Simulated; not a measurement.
Runs of the program on CaSe. The typed cell holds 2 atoms: a = 4.667 Å, b = 4.667 Å, c = 4.667 Å, α = 60.00°, β = 60.00°, γ = 60.00°. The cell comes from a database or a generator and needn't be the stable form of this composition.

```csv
task,level,potentials or basis,spin,k mesh,cutoff (eV),smearing,gap on the mesh (eV),pressure (GPa),largest force (eV/Å)
band structure,PBEsol+D3(BJ),"all-electron LAPW, relativistic spinors","SOC, no magnetisation",5 × 5 × 5,191,gaussian 0.1 eV,2.89,-2.5,0.14
single point,RPBE,"all-electron LAPW, scalar-relativistic",off,7 × 7 × 7,192,gaussian 0.05 eV,3.38,1.1,(a)
single point,PBE,"all-electron LAPW, scalar-relativistic",off,7 × 7 × 7,192,gaussian 0.02 eV,3.13,-0.2,0.14
single point,PBE,"all-electron LAPW, scalar-relativistic",off,7 × 7 × 7,192,gaussian 0.05 eV,3.13,-0.2,0.14
density of states,LDA,"all-electron LAPW, scalar-relativistic",off,7 × 7 × 7,190,fermi-dirac 0.02 eV,(c),-2.7,(b)
band structure,PBE,"all-electron LAPW, scalar-relativistic",off,7 × 7 × 7,192,fermi-dirac 0.05 eV,3.13,-0.2,0.14
```

Alike in all rows: cell atoms moved at random, drawn with an rms of 0.02 Å; basis error allowed 0.001 eV/atom.

Question: Fill in the values left out.

Answer: (a) 0.15; (b) 0.13; (c) 2.86.

Caveats: an odd mesh through Γ misses points on the zone boundary, where band edges often lie (some runs).

A k mesh can miss the band edges, and rows without SOC leave out spin-orbit coupling on Se.

Cost: 6 timed runs behind this (inputs of 2 atoms) took 77 s to 3 min of wall time each (median 87 s), on one thread of Intel Xeon at 2.7 GHz. Among them: RPBE single point, 84 s; PBE band structure, 87 s; PBE single point (2 runs), 88 s each; PBEsol+D3(BJ) band structure with spin-orbit coupling, 3 min. Each time covers all that its run computed. The hosts were shared with other jobs. The program was a development build.
